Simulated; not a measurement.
ZrSi: Nb on a Zr site

Level of theory: DFT PBEsol, scalar-relativistic, plane waves, PAW. Settings: 420 eV cutoff, 4×4×4 k-mesh, shifted by half a step, Gaussian smearing of 0.10 eV, no spin polarisation.

Host crystal, relaxed:

```cif
data_structure
_symmetry_space_group_name_H-M 'P 1'
_symmetry_Int_Tables_number 1
_cell_length_a 5.2809
_cell_length_b 5.2809
_cell_length_c 3.7417
_cell_angle_alpha 90.000
_cell_angle_beta 90.000
_cell_angle_gamma 138.635
_cell_volume 68.96
loop_
_atom_site_label
_atom_site_type_symbol
_atom_site_fract_x
_atom_site_fract_y
_atom_site_fract_z
_atom_site_occupancy
Zr1 Zr 0.35475 0.64525 0.75000 1
Zr2 Zr 0.64525 0.35475 0.25000 1
Si1 Si 0.07858 0.92142 0.75000 1
Si2 Si 0.92142 0.07858 0.25000 1
```

Supercell of 24 atoms, rows in host cell vectors: -1 -2 0; 2 1 0; 0 0 2. Atoms relax at the host's cell, keeping the symmetry that the supercell leaves at the site. The cell is small, so energies carry finite-size errors of tenths of an eV. The host is a metal. Atoms are taken from and returned to the elements' standard states.

Defect: Nb on a Zr site at (0.355, 0.645, 0.750) of the host cell.

Q: What is the formation energy of the neutral defect?

A: 0.88 eV.

Q: Does the neutral defect carry a moment, and how do its surroundings relax?

A: The neutral run had no spin polarisation, so a moment wasn't tested. The nearest neighbours before are 4 Si at 2.72 Å, 1 Si at 2.73 Å, 2 Si at 2.89 Å; after relaxation the atoms near the site are 4 Si at 2.68 Å, 1 Si at 2.69 Å, 2 Si at 2.87 Å, 4 Zr at 3.37 Å; the largest move is 0.06 Å.

Time and hardware: 5 of the runs behind this took 0.85 to 63 s of wall time each (median 1.2 s), on 1 to 4 threads of Intel Xeon Platinum 8259CL (Skylake/Cascade Lake), where recorded. Among them: PBEsol single point, 7.9 s on 4 threads; PBEsol relaxation, 63 s on 4 threads. The times give a sense of scale, and aren't a controlled comparison. Some machines were shared, and the program was a development build.
